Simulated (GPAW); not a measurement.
The system is SnS2 (Berndtite-2T).

```xyz
3
Lattice="3.6390 0.0000 0.0000 -1.8195 3.1515 0.0000 0.0000 0.0000 5.8680" Properties=species:S:1:pos:R:3 pbc="T T T"
Sn    0.0000    0.0000    0.0000
S     1.8195    1.0505    4.4010
S     0.0000    2.1010    1.4670
```

Program: GPAW 26.7.0. Alike in all runs: no spin polarisation; cell as given; k mesh 7 × 7 × 4.

**Question.** Order these runs on this cell by their band gap on the k mesh, lowest first.
A. level GLLB-SC; potentials or basis the program's PAW data sets (release 1.2.1) made for this functional, pw; cutoff (eV) 400; smearing fermi-dirac 0.001 eV; response ecut 80 eV; maxiter 150; response k mesh 16 × 16 × 9; response bands 43; kernels ["RPA"]
B. level LDA; potentials or basis the program's PAW data sets (release 1.2.1) made for this functional, pw; cutoff (eV) 400; smearing fermi-dirac 0.001 eV; response ecut 80 eV; maxiter 150; response k mesh 16 × 16 × 9; response bands 43; kernels ["RPA"]
C. level PBE; potentials or basis GPAW PAW data sets (gpaw-data 1.2.1), pw; cutoff (eV) 450; smearing fermi-dirac 0.05 eV; maxiter 120

**Answer.** B (1.28 eV), C (1.47 eV), A (1.82 eV).

Caveats: spin-orbit coupling is left out, which moves the levels of the heavy elements; an odd mesh through Γ misses points on the zone boundary, where band edges often lie; the long-wavelength limit can be off by a per cent or two (some runs); a model potential gives levels but no total energy (some runs); response on these states lacks terms of the Hamiltonian (some runs).

Time and hardware: 3 timed runs behind this (inputs of 3 atoms) took 14 s to 4.5 min of wall time each, on one thread of AMD EPYC 7B13 (Zen 3). Of these: PBE single point, 14 s. The hosts were shared with other jobs.
